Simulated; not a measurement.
# GdBi (Fm-3m): reference runs

Aim: a first look at GdBi with PBEsol, on the cell as given and on a disturbed one.

Everything below comes from runs of the program. Logs are shortened: lines on timing, memory, paths and dates and some standing lists are left out, and cuts for length are marked.

## 1. The structure

Symmetry: Fm-3m, No. 225, cubic system. The conventional cell has a = 6.388 Å, b = 6.388 Å, c = 6.388 Å, α = 90.00°, β = 90.00°, γ = 90.00°. Bi (site symmetry m-3m) is surrounded by 6 Gd at 3.19 Å. Gd (site symmetry m-3m) is surrounded by 6 Bi at 3.19 Å.

The cell is a database's computed one.

## 2. Single point, PBEsol, collinear spin, ferromagnetic start

Input file input.yaml:

```yaml
crystal:
  lattice:
    - [0.0, 3.1941487437, 3.1941487437]
    - [3.1941487437, 0.0, 3.1941487437]
    - [3.1941487437, 3.1941487437, 0.0]
  atoms:
    - { symbol: Bi, position: [0.5, 0.5, 0.5] }
    - { symbol: Gd, position: [0.0, 0.0, 0.0], spin: 7.0 }
hamiltonian:
  xc: pbesol
  pseudopotentials: { kind: paw }
magnetization:
  spin_polarized: true
kpoints:
  mp_grid: { grid: [7, 7, 7] }
scf:
  occupations: { method: fermi_dirac, width: 0.05 }
output:
  forces: true
  stress: true
  eigenvalues: true
```

Potentials or basis: built-in PAW.

Command:

```
$ dft run input.yaml --threads 2 --pin off --max-ram 5632MiB --backend cpu --events-out ev --progress --plain --runs-dir out
```

Standard output:

```text
Warning: RAYON_NUM_THREADS=2 ignored (pool sized by the plan → 2); use --threads N
Engine: dft, aarch64-unknown-linux-gnu
Pseudopotentials: kind: paw
Pseudopotential: Bi, paw, valence charge 15, recommended cutoff 420 eV (normal), Bi.paw
Pseudopotential: Gd, paw, valence charge 18, recommended cutoff 420 eV (normal), Gd.paw
Functional definition: PBEsol
  exchange = pbesol_x
  correlation = pbesol_c
Crystal: 2 atoms, lattice volume = 65.177 Å³
Basis set: ecut = 420 eV, 1243 PW (Γ), exchange–correlation on 64×64×64 points (8 copies of the dense FFT grid, shifted against one another)
Bands: 24, of which v1, the nominal top of the filled ones, is band 17 counted from 1 (16 counted from 0)
Symmetry: 48 space group operations
Space group: Fm-3m (ITA 225), of the structure as read, at distance tolerance 4.0e-5 Å
Magnetic group: BNS 225.116 (UNI 1618), of the structure as read, at distance tolerance 4.0e-5 Å
k-points: 20 of 343
Non-local potential: Bi, projectors of the file, l = 0: 2, l = 1: 2, l = 2: 2, l = 3: 2
Non-local potential: Gd, projectors of the file, l = 0: 3, l = 1: 2, l = 2: 2, l = 3: 3
PAW form: soft (Blöchl's): semilocal exchange-correlation on the pseudo side does not see the compensation charge
PAW frozen core: Bi, regenerated for the run's functional, and the local potential with it (the file was generated under x = pbe(κ = 0.804, μ = 0.2195149727645171), c = pbe(β = 0.06672455060314922))
PAW frozen core: Gd, regenerated for the run's functional, and the local potential with it (the file was generated under x = pbe(κ = 0.804, μ = 0.2195149727645171), c = pbe(β = 0.06672455060314922))
PAW one-centre angular grid: Bi, 590 points (default); XC on 64 Gauss nodes
PAW one-centre angular grid: Gd, 590 points (default); XC on 64 Gauss nodes
Initial density: superposition of atomic densities (chi_scale 0.1, normalization cell, long waves kept (reshape's long-wave potential 0.00 eV rms))
Starting moments: Σ|m| = 7 μB on 1 of 2 sites
Initial wavefunctions: pseudopotential atomic-orbital guess
Functional: x = pbesol(κ = 0.804, μ = 0.12345679012345678), c = pbesol(β = 0.046)
SCF iter   1: F=—  HF=-21472.349123 eV  |F-HF|=—  |Δ(HF+E_count)|=         —  Δρ=2.72e-2 (↑2.72e-2 ↓1.83e-2)  dr2=1.99e0  dr2_m=5.70e-2  M=6.805 μB ∫|m|=6.889 μB  β_m=0.30  ethr=3.10e-3  ⟨swp⟩=5.2  Hψ=3656  notcnv=0
Mixer restart at iter 1: flushing history
preconditioner: auto → Kerker (q_TF=auto, 2.436 Å⁻¹)  [metal: Δε(μ)=0.036 eV  Ē_g=14.244 eV  σ=0.050 eV  W_gap=0.18  n_scr=14 (ndim 8)  ℏωp=25.6 eV  f_vac=0.000  D(μ)=2.50/eV (n_scr^D=14)]
spin=Collinear: Kerker preconditioning applied to the charge; magnetization (m = ρ↑ − ρ↓) channel mixes plain (no charge-response kernel on spin).
SCF iter   2: F=—  HF=-21471.938079 eV  |F-HF|=—  |Δ(HF+E_count)|=   4.11e-1  Δρ=1.63e-2 (↑1.63e-2 ↓1.37e-2)  dr2=7.11e-1  dr2_m=3.69e-2  M=6.848 μB ∫|m|=6.917 μB  β_m=0.45  ethr=3.10e-3  ⟨swp⟩=2.7  Hψ=1871  notcnv=0  defer=1
preconditioner: auto → none  [insulator: Δε(μ)=0.204 eV  Ē_g=14.440 eV  σ=0.050 eV  W_gap=0.77  n_scr=14 (ndim 8)  ℏωp=25.6 eV  f_vac=0.000  D(μ)=1.79/eV (n_scr^D=14)  ε∞_Penn≈4.1]
SCF iter   3: F=—  HF=-21471.737450 eV  |F-HF|=—  |Δ(HF+E_count)|=   2.01e-1  Δρ=7.67e-3 (↑5.99e-3 ↓7.67e-3)  dr2=2.00e-2  dr2_m=2.07e-2  M=6.885 μB ∫|m|=6.947 μB  β_m=0.51  ethr=2.15e-3  ⟨swp⟩=2.7  Hψ=2036  notcnv=0  defer=1
SCF iter   4: F=—  HF=-21471.783175 eV  |F-HF|=—  |Δ(HF+E_count)|=   4.57e-2  Δρ=6.36e-3 (↑3.37e-3 ↓6.36e-3)  dr2=7.70e-3  dr2_m=1.22e-2  M=6.911 μB ∫|m|=6.977 μB  β_m=0.72  ethr=6.07e-5  ⟨swp⟩=2.0  Hψ=1716  notcnv=0  defer=1
SCF iter   5: F=—  HF=-21471.869957 eV  |F-HF|=—  |Δ(HF+E_count)|=   8.68e-2  Δρ=2.12e-3 (↑2.12e-3 ↓1.81e-3)  dr2=1.68e-3  dr2_m=1.76e-3  M=6.964 μB ∫|m|=7.043 μB  β_m=0.81  ethr=2.33e-5  ⟨swp⟩=2.9  Hψ=2070  notcnv=0  defer=1
SCF iter   6: F=—  HF=-21471.877548 eV  |F-HF|=—  |Δ(HF+E_count)|=   7.59e-3  Δρ=9.16e-4 (↑3.04e-4 ↓9.16e-4)  dr2=6.03e-4  dr2_m=1.41e-4  M=6.982 μB ∫|m|=7.072 μB  β_m=0.84  ethr=5.09e-6  ⟨swp⟩=2.0  Hψ=1804  notcnv=0  defer=1
SCF iter   7: F=—  HF=-21471.878992 eV  |F-HF|=—  |Δ(HF+E_count)|=   1.44e-3  Δρ=1.24e-4 (↑1.24e-4 ↓8.68e-5)  dr2=1.60e-5  dr2_m=4.94e-6  M=6.985 μB ∫|m|=7.081 μB  β_m=0.86  ethr=1.83e-6  ⟨swp⟩=2.0  Hψ=1771  notcnv=0  defer=1
SCF iter   8: F=—  HF=-21471.879027 eV  |F-HF|=—  |Δ(HF+E_count)|=   3.57e-5  Δρ=2.22e-5 (↑1.41e-5 ↓2.22e-5)  dr2=2.36e-7  dr2_m=1.72e-7  M=6.985 μB ∫|m|=7.083 μB  β_m=0.92  ethr=4.85e-8  ⟨swp⟩=2.0  Hψ=1673  notcnv=0  defer=1
SCF iter   9: F=—  HF=-21471.879028 eV  |F-HF|=—  |Δ(HF+E_count)|=   4.26e-7  Δρ=1.04e-5 (↑3.07e-6 ↓1.04e-5)  dr2=1.16e-7  dr2_m=1.61e-8  M=6.985 μB ∫|m|=7.083 μB  β_m=0.91  ethr=7.15e-10  ⟨swp⟩=2.5  Hψ=1808  notcnv=0  defer=1
SCF iter  10: F=—  HF=-21471.879028 eV  |F-HF|=—  |Δ(HF+E_count)|=   1.17e-7  Δρ=7.33e-7 (↑7.33e-7 ↓3.77e-7)  dr2=4.18e-10  dr2_m=1.27e-10  M=6.985 μB ∫|m|=7.083 μB  β_m=0.93  ethr=3.50e-10  ⟨swp⟩=2.0  Hψ=1715  notcnv=0  defer=1
SCF iter  11: F=-21471.879028 eV  HF=-21471.879028 eV  |F-HF|=2.84e-10  |Δ(HF+E_count)|=  7.20e-10  Δρ=6.09e-7 (↑1.45e-7 ↓6.09e-7)  dr2=2.95e-10  dr2_m=5.59e-11  M=6.985 μB ∫|m|=7.083 μB  ethr=1.27e-12  ⟨swp⟩=2.0  Hψ=3151  notcnv=0
SCF 1 converged in 11 iterations: F = -21471.879028 eV  dr2 = 2.95e-10
SCF converged after 11 iterations
Magnetization: 6.9850 μB (19.9925 up, 13.0075 down)
Absolute magnetization: 7.0845 μB (∫|ρ↑−ρ↓|, with the PAW one-centre terms)
Spin contamination: 0.0294 ħ² per cell (⟨S²⟩ above its minimum at these occupations)
Per-site moments (μB) at R_I (Å): [(-0.04297545181981554, 1.31758635677625), (6.945655226095663, 1.31758635677625)]
Free energy (F): -21471.879028 eV
Harris-Foulkes:  -21471.879028 eV  (|F-HF|=2.84e-10)
Internal energy: -21471.875187 eV  (E = F + TS)
E sigma→0 (E₀):  -21471.877107 eV
Entropy (-TS):   -0.003841 eV (-1.920 meV/atom)
Fermi energy:    11.218725 eV
--- Per-component energies (eV) ---
  E_band       = -129.071533
  E_kinetic    = 705.091066
  E_local      = -3687.949791  (includes V_loc(G=0)·N_el)
  E_nonlocal   = 854.807843
  E_hartree    = 1394.713635
  E_xc         = -380.278892
  E_vxc        = -394.733192  (∫ρ·V_xc dr)
  E_paw        = -16858.957441  (= ΣΔE_a)
  E_vpaw       = -395.713411  (= ΣTr[D̂ρ^β])
  E_aug_tail   = -0.000472  (compensation charges beyond the density's cutoff)
  E_ewald      = -3500.052059
  E_core_change = 0.750923  (= ΣΔE_core)
  E_smearing   = -0.003841  (= −TS)
  E_closure    = -0.000000  (closes the sum)
  Σ components = -21471.879028   (vs F -21471.879028, Δ=0.00e0)
--- Forces (eV/Å), atoms counted from 1 ---
  atom   1  Bi     0.00000000    -0.00000000     0.00000000
  atom   2  Gd    -0.00000000     0.00000000     0.00000000
  max |Σ_I F_I| component: 5.19e-29 eV/Å
--- Stress (GPa, compression-positive) ---
       -2.167377       0.000000       0.000000
       -0.000000      -2.167377       0.000000
       -0.000000       0.000000      -2.167377
  P = ⅓ Tr σ = -2.1674 GPa (-21.674 kbar)
--- Band table (eV; the first three rows and the last of 40) ---
  k-point 0 ↑: bands = ["-34.0733", "-11.4666", "-11.4666", "-11.4666", "-10.6025", "-10.6025", "-10.5485", "-10.5485", "-10.5485", "0.2284", "6.4919", "6.5003", "6.5003", "6.5003", "6.5380", "6.5380", "6.5380", "12.1936", "12.1936", "12.1936", "12.2632", "12.2632", "12.2632", "12.9051"]
  k-point 1 ↑: bands = ["-34.0728", "-11.4936", "-11.4936", "-11.4879", "-10.5736", "-10.5736", "-10.5457", "-10.5457", "-10.5447", "0.3963", "6.4950", "6.4989", "6.5086", "6.5086", "6.5337", "6.5337", "6.5383", "10.2946", "11.0625", "11.0625", "12.4979", "12.4979", "12.5343", "14.3156"]
  k-point 2 ↑: bands = ["-34.0716", "-11.5486", "-11.5486", "-11.5348", "-10.5444", "-10.5444", "-10.5365", "-10.5092", "-10.5092", "0.8171", "6.5009", "6.5056", "6.5228", "6.5228", "6.5315", "6.5315", "6.5389", "8.4657", "10.0651", "10.0651", "12.8229", "13.0479", "13.0479", "16.1431"]
  k-point 19 ↓: bands = ["-31.0267", "-10.6696", "-10.6168", "-10.5583", "-10.5547", "-10.5443", "-9.3104", "-9.2983", "-9.2001", "1.1937", "8.7950", "9.1599", "9.7212", "11.5821", "11.5989", "11.6246", "11.6346", "11.6608", "11.6612", "11.7375", "13.5185", "14.4375", "14.9720", "15.4287"]
```

Wall time 3.3 s (2 threads of Arm Neoverse V1, shared host); peak memory 0.39 GiB.

What came out:

```yaml
Free_energy: -21471.8790 eV
Pressure: -2.2 GPa
Band_gap_on_the_k_mesh: none (metal or under the smearing width)
Net_moment: 6.99 μB per cell
Absolute_moment: 7.08 μB per cell
Site_moments: Bi -0.04; Gd +6.95 μB
```

Levels at points of the mesh, in eV from the Fermi level:
Spin up:
```tsv
k point	band 17	band 18	band 19	band 20	band 21	band 22	band 23	band 24
(0.00, 0.00, 0.00)	-4.68	0.97	0.97	0.97	1.04	1.04	1.04	1.69
```
Spin down:
```csv
k point,band 10,band 11,band 12,band 13,band 14,band 15,band 16,band 17
"(0.00, 0.00, 0.00)",-10.96,-0.16,-0.16,-0.16,0.34,0.47,0.47,0.47
```

Caveat: spin-orbit coupling is left out, which moves the levels of the heavy elements; without U or exact exchange the f levels are misplaced, which can close gaps and shift moments and volumes; the PAW data sets come from PBE, with cores solved anew for the run's functional, which leaves a small shift of forces and pressure. The state reached can hang on the start; a lower one may exist.

## 3. Single point, PBEsol, collinear spin, ferromagnetic start (atoms moved at random, drawn with an rms of 0.05 Å)

Edit input.yaml of step 2 so:

```diff
@@ -6,4 +6,4 @@
   atoms:
-    - { symbol: Bi, position: [0.5, 0.5, 0.5] }
-    - { symbol: Gd, position: [0.0, 0.0, 0.0], spin: 7.0 }
+    - { symbol: Bi, position: [0.507932, 0.491511, 0.504748] }
+    - { symbol: Gd, position: [0.001792, 0.007923, -0.014158], spin: 7.0 }
 hamiltonian:
```

Potentials or basis: built-in PAW.

Command:

```
$ dft run input.yaml --threads 2 --pin off --max-ram 5632MiB --backend cpu --events-out ev --progress --plain --runs-dir out
```

Standard output:

```text
Warning: RAYON_NUM_THREADS=2 ignored (pool sized by the plan → 2); use --threads N
Engine: dft, aarch64-unknown-linux-gnu
Pseudopotentials: kind: paw
Pseudopotential: Bi, paw, valence charge 15, recommended cutoff 420 eV (normal), Bi.paw
Pseudopotential: Gd, paw, valence charge 18, recommended cutoff 420 eV (normal), Gd.paw
Functional definition: PBEsol
  exchange = pbesol_x
  correlation = pbesol_c
Crystal: 2 atoms, lattice volume = 65.177 Å³
Basis set: ecut = 420 eV, 1243 PW (Γ), exchange–correlation on 64×64×64 points (8 copies of the dense FFT grid, shifted against one another)
Bands: 24, of which v1, the nominal top of the filled ones, is band 17 counted from 1 (16 counted from 0)
Symmetry: 1 space group operations
Space group: P1 (ITA 1), of the structure as read, at distance tolerance 4.0e-5 Å
Magnetic group: BNS 1.1 (UNI 1), of the structure as read, at distance tolerance 4.0e-5 Å
k-points: 172 of 343 (time reversal used)
Non-local potential: Bi, projectors of the file, l = 0: 2, l = 1: 2, l = 2: 2, l = 3: 2
Non-local potential: Gd, projectors of the file, l = 0: 3, l = 1: 2, l = 2: 2, l = 3: 3
PAW form: soft (Blöchl's): semilocal exchange-correlation on the pseudo side does not see the compensation charge
PAW frozen core: Bi, regenerated for the run's functional, and the local potential with it (the file was generated under x = pbe(κ = 0.804, μ = 0.2195149727645171), c = pbe(β = 0.06672455060314922))
PAW frozen core: Gd, regenerated for the run's functional, and the local potential with it (the file was generated under x = pbe(κ = 0.804, μ = 0.2195149727645171), c = pbe(β = 0.06672455060314922))
PAW one-centre angular grid: Bi, 590 points (default); XC on 64 Gauss nodes
PAW one-centre angular grid: Gd, 590 points (default); XC on 64 Gauss nodes
Initial density: superposition of atomic densities (chi_scale 0.1, normalization cell, long waves kept (reshape's long-wave potential 0.00 eV rms))
Starting moments: Σ|m| = 7 μB on 1 of 2 sites
Initial wavefunctions: pseudopotential atomic-orbital guess
Functional: x = pbesol(κ = 0.804, μ = 0.12345679012345678), c = pbesol(β = 0.046)
SCF iter   1: F=—  HF=-21472.337056 eV  |F-HF|=—  |Δ(HF+E_count)|=         —  Δρ=2.72e-2 (↑2.72e-2 ↓1.83e-2)  dr2=1.99e0  dr2_m=5.70e-2  M=6.802 μB ∫|m|=6.888 μB  β_m=0.30  ethr=3.10e-3  ⟨swp⟩=5.2  Hψ=31330  notcnv=0
Mixer restart at iter 1: flushing history
preconditioner: auto → Kerker (q_TF=auto, 2.436 Å⁻¹)  [metal: Δε(μ)=0.008 eV  Ē_g=14.243 eV  σ=0.050 eV  W_gap=0.04  n_scr=14 (ndim 8)  ℏωp=25.6 eV  f_vac=0.000  D(μ)=2.35/eV (n_scr^D=14)]
spin=Collinear: Kerker preconditioning applied to the charge; magnetization (m = ρ↑ − ρ↓) channel mixes plain (no charge-response kernel on spin).
[... 9 lines left out ...]
SCF iter  11: F=-21471.864316 eV  HF=-21471.864316 eV  |F-HF|=3.27e-9  |Δ(HF+E_count)|=   2.15e-9  Δρ=1.50e-6 (↑7.14e-7 ↓1.50e-6)  dr2=3.20e-9  dr2_m=1.20e-10  M=6.987 μB ∫|m|=7.081 μB  ethr=2.61e-11  ⟨swp⟩=2.2  Hψ=27087  notcnv=0
SCF 1 converged in 11 iterations: F = -21471.864316 eV  dr2 = 3.20e-9
SCF converged after 11 iterations
Magnetization: 6.9871 μB (19.9935 up, 13.0065 down)
Absolute magnetization: 7.0827 μB (∫|ρ↑−ρ↓|, with the PAW one-centre terms)
Spin contamination: 0.0276 ħ² per cell (⟨S²⟩ above its minimum at these occupations)
Per-site moments (μB) at R_I (Å): [(-0.039920767802489536, 1.2846615872639675), (6.937190292895584, 1.2846615872639675)]
Free energy (F): -21471.864316 eV
Harris-Foulkes:  -21471.864316 eV  (|F-HF|=3.27e-9)
Internal energy: -21471.860503 eV  (E = F + TS)
E sigma→0 (E₀):  -21471.862409 eV
Entropy (-TS):   -0.003813 eV (-1.906 meV/atom)
Fermi energy:    11.224101 eV
--- Per-component energies (eV) ---
  E_band       = -129.089863
  E_kinetic    = 705.169273
  E_local      = -3689.839326  (includes V_loc(G=0)·N_el)
  E_nonlocal   = 854.794716
  E_hartree    = 1395.628990
  E_xc         = -380.307179
  E_vxc        = -394.770096  (∫ρ·V_xc dr)
  E_paw        = -16858.948159  (= ΣΔE_a)
  E_vpaw       = -395.699140  (= ΣTr[D̂ρ^β])
  E_aug_tail   = -0.000472  (compensation charges beyond the density's cutoff)
  E_ewald      = -3499.109267
  E_core_change = 0.750923  (= ΣΔE_core)
  E_smearing   = -0.003813  (= −TS)
  E_closure    = 0.000000  (closes the sum)
  Σ components = -21471.864316   (vs F -21471.864316, Δ=0.00e0)
--- Forces (eV/Å), atoms counted from 1 ---
  atom   1  Bi    -0.03051302    -0.31274599     0.12612183
  atom   2  Gd     0.03051244     0.31274063    -0.12611965
  max |Σ_I F_I| component: 5.36e-6 eV/Å
--- Stress (GPa, compression-positive) ---
       -2.182364      -0.014240       0.005732
       -0.014240      -1.807657       0.058779
        0.005732       0.058779      -2.122959
  P = ⅓ Tr σ = -2.0377 GPa (-20.377 kbar)
--- Band table (eV; the first three rows and the last of 344) ---
  k-point 0 ↑: bands = ["-34.0734", "-11.4757", "-11.4688", "-11.4677", "-10.6018", "-10.5970", "-10.5488", "-10.5486", "-10.5484", "0.2272", "6.4922", "6.5000", "6.5002", "6.5009", "6.5380", "6.5382", "6.5386", "11.9767", "11.9902", "12.1419", "12.1962", "12.4556", "12.4818", "12.9267"]
  k-point 1 ↑: bands = ["-34.0729", "-11.5028", "-11.4955", "-11.4878", "-10.5740", "-10.5696", "-10.5465", "-10.5454", "-10.5435", "0.3948", "6.4952", "6.4990", "6.5083", "6.5089", "6.5338", "6.5340", "6.5387", "10.2732", "11.0445", "11.0581", "12.4853", "12.5045", "12.5461", "14.3319"]
  k-point 2 ↑: bands = ["-34.0716", "-11.5562", "-11.5497", "-11.5349", "-10.5460", "-10.5448", "-10.5374", "-10.5082", "-10.5055", "0.8146", "6.5007", "6.5059", "6.5225", "6.5230", "6.5315", "6.5318", "6.5394", "8.4619", "10.0601", "10.0647", "12.8220", "13.0438", "13.0491", "16.1507"]
  k-point 171 ↓: bands = ["-31.0276", "-10.6987", "-10.6784", "-10.5658", "-10.5517", "-10.5498", "-9.3581", "-9.1780", "-9.1401", "1.3016", "7.6230", "9.5885", "9.7848", "11.5725", "11.6058", "11.6136", "11.6579", "11.6616", "11.6693", "11.7014", "14.1756", "14.4772", "14.5381", "15.6562"]
```

It took 38 s on 2 threads of Arm Neoverse V1, shared host; peak memory 0.75 GiB.

Results:

| Quantity | Value |
| --- | --- |
| Free energy | -21471.8643 eV |
| Pressure | -2.0 GPa |
| Largest force | 0.339 eV/Å |
| Band gap on the k mesh | none (metal or under the smearing width) |
| Net moment | 6.99 μB per cell |
| Absolute moment | 7.08 μB per cell |
| Site moments | Bi -0.04; Gd +6.94 μB |

Forces on the atoms (eV/Å):
```
Bi  -0.031 -0.313  0.126
Gd   0.031  0.313 -0.126
```

Caveat: spin-orbit coupling is left out, which moves the levels of the heavy elements; without U or exact exchange the f levels are misplaced, which can close gaps and shift moments and volumes; the PAW data sets come from PBE, with cores solved anew for the run's functional, which leaves a small shift of forces and pressure. The state reached can hang on the start; a lower one may exist.
